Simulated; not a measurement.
VO2:

```
CELL_PARAMETERS angstrom
6.01500 -1.84650 0.00000
6.01500 1.84650 0.00000
-1.78036 0.00000 6.16820
ATOMIC_POSITIONS crystal
V 0.09800 0.09800 0.70000
V 0.90200 0.90200 0.30000
V 0.19500 0.19500 0.27500
V 0.80500 0.80500 0.72500
O 0.26200 0.26200 0.62700
O 0.73800 0.73800 0.37300
O 0.06600 0.06600 0.40500
O 0.93400 0.93400 0.59500
O 0.13700 0.13700 0.00900
O 0.86300 0.86300 0.99100
O 0.35800 0.35800 0.27100
O 0.64200 0.64200 0.72900
```

| Item | Value |
| --- | --- |
| Program | unnamed code |
| Task | relaxation of cell and atoms |
| Functional | revPBE |
| Dispersion | D4 |
| Potentials or basis | built-in PAW |
| Cutoff | 420 eV (not typed: the program's choice for these potentials) |
| k mesh | 8 × 8 × 5 |
| Occupations | fermi-dirac, width 0.05 eV |
| Spin | collinear spin, ferromagnetic start |
| Starting moments | [2.0, 2.0, 2.0, 2.0, 0.0, 0.0, 0.0, 0.0, 0.0, 0.0, 0.0, 0.0] μB |

At the start: volume 11.42 Å³/atom.

Q: Where does the relaxation end?

A: It ends after 12 steps and the volume is 11.21 Å³/atom (-1.8 %); space group C2/m (No. 12, to 0.05 Å); moment 4.00 μB per cell.

The path:
```csv
step,energy change (eV),largest force (eV/Å),volume (Å³)
1,0.0000,3.1303,137.02
2,-0.6775,1.7656,136.82
3,-1.0123,0.5056,135.95
4,-1.0511,1.1103,134.76
5,-1.1115,0.0836,134.92
6,-1.1141,0.1352,134.47
7,-1.1155,0.0098,134.67
8,-1.1157,0.0101,134.65
9,-1.1157,0.0029,134.64
10,-1.1074,0.0031,134.64
11,-1.1079,0.0047,134.54
12,-1.1074,0.0046,134.54
```

Final structure:
```cif
data_structure
_symmetry_space_group_name_H-M 'P 1'
_symmetry_Int_Tables_number 1
_cell_length_a 6.2328
_cell_length_b 6.2328
_cell_length_c 6.4029
_cell_angle_alpha 106.109
_cell_angle_beta 106.109
_cell_angle_gamma 34.421
_cell_volume 134.54
loop_
_atom_site_label
_atom_site_type_symbol
_atom_site_fract_x
_atom_site_fract_y
_atom_site_fract_z
_atom_site_occupancy
V1 V 0.10016 0.10016 0.70276 1
V2 V 0.89984 0.89984 0.29724 1
V3 V 0.19632 0.19632 0.27858 1
V4 V 0.80368 0.80368 0.72142 1
O1 O 0.26824 0.26824 0.65833 1
O2 O 0.73176 0.73176 0.34167 1
O3 O 0.05928 0.05928 0.36765 1
O4 O 0.94072 0.94072 0.63235 1
O5 O 0.13740 0.13740 0.00524 1
O6 O 0.86260 0.86260 0.99476 1
O7 O 0.36607 0.36607 0.29759 1
O8 O 0.63393 0.63393 0.70241 1
```

Caveat: the plane-wave basis is chosen anew once the cell has moved, so the energies of steps on either side of that aren't comparable; the pressure holds a Pulay correction of +0.7 GPa for the finite cutoff; the PAW data sets come from PBE, with cores solved anew for the run's functional, which leaves a small shift of forces and pressure.

The revPBE+D4 cell relaxation behind this (12 atoms in its input) took 14 min on 4 threads of Intel Xeon at 2.5 GHz (Skylake/Cascade Lake), with a peak memory of 1.5 GiB. Command: `dft run input.yaml --threads 4 --pin off --max-ram 11264MiB --backend cpu --events-out ev --progress --plain --runs-dir out`. The host was shared, and the program was a development build.
